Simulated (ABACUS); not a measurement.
# NbGa3 (I4/mmm) in ABACUS: equation of state, part 2 of 2

ABACUS 3.10.1.

## Step 5: Equation of state, PBE, 15.65 Å³/atom

File INPUT:

```
INPUT_PARAMETERS
suffix              NbGa3
calculation         scf
basis_type          pw
pseudo_dir          ./
symmetry            1
dft_functional      pbe
ecutwfc             82
pseudo_rcut         10
nspin               1
nbands              32
ks_solver           dav
smearing_method     fd
smearing_sigma      0.00367493
scf_thr             1e-08
scf_nmax            100
mixing_type         broyden
mixing_beta         0.7
cal_force           1
cal_stress          1
kpar                4
```

File STRU:

```
ATOMIC_SPECIES
Nb 92.9064 Nb.upf
Ga 69.7230 Ga.upf

LATTICE_CONSTANT
1.8897261246

LATTICE_VECTORS
-1.8965000000 1.8965000000 4.3524500000
1.8965000000 -1.8965000000 4.3524500000
1.8965000000 1.8965000000 -4.3524500000

ATOMIC_POSITIONS
Direct

Nb
0.0
1
0.0000000000 0.0000000000 0.0000000000 1 1 1

Ga
0.0
3
0.2500000000 0.7500000000 0.5000000000 1 1 1
0.7500000000 0.2500000000 0.5000000000 1 1 1
0.5000000000 0.5000000000 0.0000000000 1 1 1
```

File KPT:

```
K_POINTS
0
Gamma
10 10 10 0 0 0
```

Potentials or basis: PseudoDojo NC SR 0.4.1 PBE standard, plane waves.

The run is started by

```sh
> OMP_NUM_THREADS=1 mpirun -np 4 abacus > log
```

running log:

```text
ABACUS v3.10.1

               Atomic-orbital Based Ab-initio Computation at UStc

 ------------------------------------------------------------------------------------

 READING GENERAL INFORMATION
                           global_out_dir = OUT.NbGa3/
                           global_in_card = INPUT
                               pseudo_dir = ./
[... 8 lines left out ...]

 READING ATOM TYPE 1
                               atom label = Nb
                      L=0, number of zeta = 1
                      L=1, number of zeta = 1
                      L=2, number of zeta = 1
             number of atom for this type = 1

 READING ATOM TYPE 2
                               atom label = Ga
                      L=0, number of zeta = 1
                      L=1, number of zeta = 1
                      L=2, number of zeta = 1
             number of atom for this type = 3

                        TOTAL ATOM NUMBER = 4
DIRECT COORDINATES
    atom                   x                   y                   z     mag                  vx                  vy                  vz
taud_Nb1            0.0000000000        0.0000000000        0.0000000000  0.0000        0.0000000000        0.0000000000        0.0000000000
taud_Ga1            0.2500000000        0.7500000000        0.5000000000  0.0000        0.0000000000        0.0000000000        0.0000000000
taud_Ga2            0.7500000000        0.2500000000        0.5000000000  0.0000        0.0000000000        0.0000000000        0.0000000000
taud_Ga3            0.5000000000        0.5000000000        0.0000000000  0.0000        0.0000000000        0.0000000000        0.0000000000

                          Volume (Bohr^3) = 422.567
                             Volume (A^3) = 62.618

 Lattice vectors: (Cartesian coordinate: in unit of a_0)
              -1.8965             +1.8965            +4.35245
              +1.8965             -1.8965            +4.35245
              +1.8965             +1.8965            -4.35245
 Reciprocal vectors: (Cartesian coordinate: in unit of 2 pi/a_0)
                   +0           +0.263644           +0.114878
            +0.263644                  +0           +0.114878
            +0.263644           +0.263644                  +0
 The esolver type has been set to : ksdft_pw

                PAO radial cut off (Bohr) = 10

 Read in pseudopotential file is Nb.upf
                     pseudopotential type = NC
          exchange-correlation functional = PBE
                 nonlocal core correction = 1
[... 222 lines left out ...]
 New diag ethr = 0.000347024

 Density error is 0.181945130054
                          Error Threshold = 0.00034702420777
----------------------------------------------------------
     Energy           Rydberg                 eV
----------------------------------------------------------
 E_KohnSham     -583.4354629724      -7938.0467116925
 E_Harris       -588.0019594524      -8000.1770837173
 E_Fermi        1.2184341158         16.5776466120
----------------------------------------------------------
[... 75 lines left out ...]
 Density error is 9.36250539385e-09
                          Error Threshold = 1.14274475625e-10
----------------------------------------------------------
     Energy           Rydberg                 eV
----------------------------------------------------------
 E_KohnSham     -583.4955002259      -7938.8635604328
 E_KS(sigma->0) -583.4952849983      -7938.8606321111
 E_Harris       -583.4950704039      -7938.8577124041
 E_band         1.1544421171         15.7069908044
 E_one_elec     -139.5880697170      -1899.1931209725
 E_Hartree      120.9062356738       1645.0137288940
 E_xc           -152.0286623199      -2068.4560668679
 E_Ewald        -412.7845734076      -5616.2222448429
 E_entropy(-TS) -0.0004304552        -0.0058566433
 E_descf        0.0000000000         0.0000000000
 E_exx          0.0000000000         0.0000000000
 E_Fermi        1.1731273198         15.9612160282
----------------------------------------------------------

 charge density convergence is achieved
 final etot is -7938.8635604 eV
 EFERMI = 15.961216028 eV

 STATE ENERGY(eV) AND OCCUPATIONS    NSPIN == 1
 1/26 kpoint (Cartesian) = 0.0000 0.0000 0.0000 (5263 pws)
       1       -39.0990     0.00200000
       2       -15.2744     0.00200000
       3       -15.2744     0.00200000
       4       -15.1157     0.00200000
       5       0.446769     0.00200000
       6       0.567497     0.00200000
[... 194 lines left out ...]
      31        19.8869    6.38591e-37
      32        20.0259    3.95699e-38

[... levels at 20 further k points ...]

------------------------------------------------------------------------------------------
 TOTAL-FORCE (eV/Angstrom)
------------------------------------------------------------------------------------------
                       Nb1         0.0000000000         0.0000000000         0.0000000000
                       Ga1         0.0000000000         0.0000000000         0.0000000000
                       Ga2         0.0000000000         0.0000000000         0.0000000000
                       Ga3         0.0000000000         0.0000000000         0.0000000000
------------------------------------------------------------------------------------------

----------------------------------------------------------------
 TOTAL-STRESS (KBAR)
----------------------------------------------------------------
        37.7513912341        -0.0000000000         0.0000000000
        -0.0000000000        37.7513912341        -0.0000000000
        -0.0000000000        -0.0000000000        39.7662773463
----------------------------------------------------------------
 TOTAL-PRESSURE: 38.423020 KBAR

 --------------------------------------------
 !FINAL_ETOT_IS -7938.8635604327946567 eV
 --------------------------------------------
```

stdout:

```text
ABACUS v3.10.1

               Atomic-orbital Based Ab-initio Computation at UStc

%%%%%%%%%%%%%%%%%%%%%%%%%%%%%%%%%%%%%%%%%%%%%%%%%%%%%%%%%%%%%%%%%%%%%%%%%%%%%%%%%%%%%%%%%%%%%%%%%%%%%%%%%
 Warning: the number of valence electrons in pseudopotential > 5 for Nb: [Kr] 4d4 5s1
[... 35 lines left out ...]
 TOTAL-STRESS (KBAR)
----------------------------------------------------------------
        37.7513912341        -0.0000000000         0.0000000000
        -0.0000000000        37.7513912341        -0.0000000000
        -0.0000000000        -0.0000000000        39.7662773463
----------------------------------------------------------------
 TOTAL-PRESSURE: 38.423020 KBAR
```

Run time: 3.6 min. Hardware: 4 MPI ranks of Intel Xeon Platinum 8259CL at 2.50GHz (Skylake/Cascade Lake), shared host; peak memory 0.8 GiB.

What came out:

```yaml
Free_energy: -7938.8636 eV
Pressure: 3.8 GPa
Band_gap_on_the_k_mesh: none (metal or under the smearing width)
```

Caveat: there are fewer bands than atomic start orbitals, so a level may be missed at k points of high symmetry.

## Step 6: Equation of state, PBE, 15.97 Å³/atom (volume scaled by 1.02)

INPUT is that of step 5.

Edit STRU of step 5 so:

```diff
@@ -8,5 +8,5 @@
 LATTICE_VECTORS
--1.8965000000 1.8965000000 4.3524500000
-1.8965000000 -1.8965000000 4.3524500000
-1.8965000000 1.8965000000 -4.3524500000
+-1.9090599687 1.9090599687 4.3812750122
+1.9090599687 -1.9090599687 4.3812750122
+1.9090599687 1.9090599687 -4.3812750122
```

KPT is that of step 5.

Potentials or basis: PseudoDojo NC SR 0.4.1 PBE standard, plane waves.

The run is started by

```sh
> OMP_NUM_THREADS=1 mpirun -np 4 abacus > log
```

Run time: 3.7 min. Hardware: 4 MPI ranks of Intel Xeon Platinum 8259CL at 2.50GHz (Skylake/Cascade Lake), shared host; peak memory 0.8 GiB.

The run converged. Its results:

- Free energy: -7938.8832 eV
- Pressure: 1.2 GPa
- Band gap on the k mesh: none (metal or under the smearing width)

Caveat: there are fewer bands than atomic start orbitals, so a level may be missed at k points of high symmetry.

## Step 7: Equation of state, PBE, 16.28 Å³/atom (volume scaled by 1.04)

INPUT is that of step 6.

Edit STRU of step 6 so:

```diff
@@ -8,5 +8,5 @@
 LATTICE_VECTORS
--1.9090599687 1.9090599687 4.3812750122
-1.9090599687 -1.9090599687 4.3812750122
-1.9090599687 1.9090599687 -4.3812750122
+-1.9214568093 1.9214568093 4.4097256472
+1.9214568093 -1.9214568093 4.4097256472
+1.9214568093 1.9214568093 -4.4097256472
```

KPT is that of step 6.

The run is started by

```sh
> OMP_NUM_THREADS=1 mpirun -np 4 abacus > log
```

It took 3.7 min on 4 MPI ranks of Intel Xeon Platinum 8259CL at 2.50GHz (Skylake/Cascade Lake), shared host; peak memory 0.84 GiB.

It converged, with:

```yaml
Free_energy: -7938.8832 eV
Pressure: -1.2 GPa
Band_gap_on_the_k_mesh: none (metal or under the smearing width)
```

Caveat: there are fewer bands than atomic start orbitals, so a level may be missed at k points of high symmetry.

## Step 8: Equation of state, PBE, 16.59 Å³/atom (volume scaled by 1.06)

INPUT is that of step 7.

Edit STRU of step 7 so:

```diff
@@ -8,5 +8,5 @@
 LATTICE_VECTORS
--1.9214568093 1.9214568093 4.4097256472
-1.9214568093 -1.9214568093 4.4097256472
-1.9214568093 1.9214568093 -4.4097256472
+-1.9336957177 1.9336957177 4.4378138290
+1.9336957177 -1.9336957177 4.4378138290
+1.9336957177 1.9336957177 -4.4378138290
```

KPT is that of step 7.

The run is started by

```sh
> OMP_NUM_THREADS=1 mpirun -np 4 abacus > log
```

Run time: 3.4 min. Hardware: 4 MPI ranks of Intel Xeon Platinum 8259CL at 2.50GHz (Skylake/Cascade Lake), shared host; peak memory 0.84 GiB.

Results (log left out):

```yaml
Free_energy: -7938.8655 eV
Pressure: -3.3 GPa
Band_gap_on_the_k_mesh: none (metal or under the smearing width)
```

Caveat: there are fewer bands than atomic start orbitals, so a level may be missed at k points of high symmetry.

## Step 9: Equation of state, PBE

Potentials or basis: PseudoDojo NC SR 0.4.1 PBE standard, plane waves.

This step only gathers the single runs of the series.

Results:

```
Equilibrium volume                        : 16.12 Å³/atom
Bulk modulus at fixed shape and positions : 122 GPa
Pressure derivative of the bulk modulus   : 4.6
```

Energy against volume, from the lowest point:
```tsv
volume (Å³/atom)	energy (meV/atom)
14.715	55.11
15.028	31.78
15.341	15.28
15.655	4.90
15.968	0.00
16.281	0.00
16.594	4.42
```

Caveat: the cell was scaled at fixed shape and fractional positions, which overstates the stiffness of a crystal with free parameters, most of all of layers and chains.
